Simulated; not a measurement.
TiAu under changes of volume

One of the cells (17.228 Å³/atom); the others are scaled copies at fixed shape and fractional positions:

```
Au Ti
1.0
     3.25400    0.00000    0.00000
     0.00000    3.25400    0.00000
     0.00000    0.00000    3.25400
Au Ti
1 1
Cartesian
  0.0000 0.0000 0.0000
  1.6270 1.6270 1.6270
```

Measurements of this composition are mostly on another form, of space group No. 51.

```yaml
Program: an electronic-structure code
Functional: LDA
Potentials_or_basis: built-in PAW
Cutoff: "420 eV (not typed: the program's choice for these potentials)"
k_mesh: 8 × 8 × 8
Occupations: fermi-dirac, width 0.05 eV
Spin: no spin polarisation
```

```tsv
volume (Å³/atom)	energy over the lowest point (meV/atom)	pressure (GPa)
16.194	0.00	0.1
16.538	3.91	-3.4
16.883	14.78	-6.5
17.228	31.83	-9.2
17.572	54.35	-11.6
17.917	?	?
18.261	113.25	-15.5
```

Question: What does the run at 17.917 Å³/atom give?

Answer: Energy over the lowest point 81.68 meV/atom; pressure -13.7 GPa.

Worked out: A Birch-Murnaghan fit of order 3 (a polynomial in V^(-2/3)) to the other rows has its minimum at 16.19 Å³/atom, just outside them, with B0 = V·E''(V) = 172 GPa and B' = 4.8. It gives 81.70 meV/atom at 17.917 Å³/atom, against the run's 81.68, and -dE/dV = -13.7 GPa, against -13.7.

Energies are extrapolated to zero smearing.

Caveats: the PAW data sets come from PBE, with cores solved anew for the run's functional, which leaves a small shift of forces and pressure.

Run times: 7 timed runs behind this (LDA single point; inputs of 2 atoms) needed 0.44 to 0.56 s of wall time each (median 0.46 s), on 2 threads of AMD EPYC 9R45 (Zen 5). Launch command: `dft run input.yaml --threads 2 --pin off --max-ram 5632MiB --backend cpu --events-out ev --progress --plain --runs-dir out`. The hosts were shared, so the times are rough. The program was a development build.
